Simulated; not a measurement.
Here is a calculation.

The input input.yaml:

```yaml
crystal:
  lattice:
    - [0.0, 3.2125, 3.2125]
    - [3.2125, 0.0, 3.2125]
    - [3.2125, 3.2125, 0.0]
  atoms:
    - { symbol: Pt, position: [0.00399, -0.002206, -0.00792] }
    - { symbol: Sn, position: [0.747532, 0.744838, 0.75776] }
    - { symbol: Sn, position: [0.24811, 0.240527, 0.260657] }
hamiltonian:
  xc: pbesol
  pseudopotentials: { kind: paw }
kpoints:
  mp_grid: { grid: [7, 7, 7] }
scf:
  occupations: { method: fermi_dirac, width: 0.05 }
output:
  forces: true
  stress: true
  eigenvalues: true
```

Potentials or basis: built-in PAW.

Launch:

```console
$ dft run input.yaml --threads 2 --pin off --max-ram 5632MiB --backend cpu --events-out ev --progress --plain --runs-dir out
```

(1) What does it give for the largest force?

(2) What does it give for the band gap on the k mesh?

(3) Estimate the pressure.

Answers

(1) 0.480 eV/Å.

(2) none (metal or under the smearing width).

(3) 1.9 GPa.

Caveat: the PAW data sets come from PBE, with cores solved anew for the run's functional, which leaves a small shift of forces and pressure.
